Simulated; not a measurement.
**Generalised stacking fault in SnS2**

All numbers below come from an electronic-structure code, DFT PBE+D3(BJ), scalar-relativistic, plane waves, PAW. The runs took a 420 eV cutoff, a Γ-centred 8×8×3 mesh and Gaussian smearing (0.05 eV). No spin polarisation. Energies are free energies at this smearing, counted from the undisturbed cell; pressure is positive in compression.

Zero of the scan (relaxed at this level; this form isn't the usual structure):

```
Sn S
1.0
    -3.66851    0.00000    0.00000
    -1.83425   -3.17702    0.00000
     0.00000    0.00000   11.65268
Sn S
2 4
Direct
  0.33333 0.33333 0.25013
  0.66667 0.66667 0.75013
  0.66667 0.66667 0.37693
  0.33333 0.33333 0.87693
  0.00000 0.00000 0.62309
  0.00000 0.00000 0.12309
```

The cut lies on the cell's a–b face, a (0 0 1) plane (indices in the standard cell, whose axes needn't be the Cartesian ones shown) of area 11.65 Å², between layers 2.87 Å apart. Vector c is tilted by f times 1·a + 1·b (length 6.354 Å) with the atoms' Cartesian places fixed: one unrelaxed fault a cell.

```csv
f,γ (mJ/m²),"shear traction, the slope of γ along the slip (GPa)",gap on the mesh (eV)
0.0000,0,0.0,1.09
0.0833,38,1.6,0.99
0.1667,171,3.3,0.83
0.2500,357,3.2,0.70
0.3333,453,0.0,0.69
0.4167,357,-3.2,0.77
0.5000,171,-3.3,0.98
0.5833,39,-1.6,1.15
0.6667,0,0.0,1.23
0.7500,19,0.5,1.11
0.8333,35,0.0,1.00
0.9167,19,-0.5,0.99
```

Cost: 12 runs of about 3.5 core-minutes in all, on Intel Xeon Platinum 8488C (Sapphire Rapids) (shared hosts).